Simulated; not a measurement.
YOF under strain

Theory: DFT PBE, scalar-relativistic, plane waves, PAW. Run with 420 eV cutoff, 6×6×6 k-mesh, Gaussian smearing of 0.02 eV, no spin polarisation.

The relaxed crystal:

```
Y O F
1.0
     1.90975    1.10260    6.36963
    -1.90975    1.10260    6.36963
     0.00000   -2.20519    6.36963
Y O F
2 2 2
Direct
  0.24083 0.24083 0.24083
  0.75917 0.75917 0.75917
  0.12181 0.12181 0.12181
  0.87819 0.87819 0.87819
  0.37007 0.37007 0.37007
  0.62993 0.62993 0.62993
```

Deformation: shear that moves c along a by the strain times its height over the a-b plane, the cell held and the atoms relaxed, all within the symmetry that the strain leaves. Energies are extrapolated to zero smearing. Gaps are Kohn–Sham gaps over the whole zone.

```
strain (%)  ΔE (meV/atom) a (Å) b (Å) c (Å) gap (eV)
      +0.0            0.0  6.741  6.741  6.741      4.98
      +2.0            1.1  6.741  6.741  6.795      4.98
      +4.0            4.4  6.741  6.741  6.850      4.98
      +6.0           10.0  6.741  6.741  6.906      4.97
      +8.0           17.9  6.741  6.741  6.961      4.96
     +12.0           40.4  6.741  6.741  7.072      4.92
```

(1) What stiffness (1/V) d²E/dε² at zero strain does a cubic fit over all points give?

## Answers

(1) A cubic fit gives (1/V) d²E/dε² = 66 GPa at zero strain (the shear constant for this plane and direction).

Run times: 12 of the runs behind this (inputs of 6 atoms) took 4.2 to 82 s of wall time each (median 35 s), on one thread of AMD EPYC 7R43 (Zen 3) or Arm Neoverse V2. Of these: PBE single point, 4.2 s; PBE relaxation (5 runs), 62 to 82 s each. Each time covers all that its run computed. The hosts were shared, so the times are rough. The program was a development build.
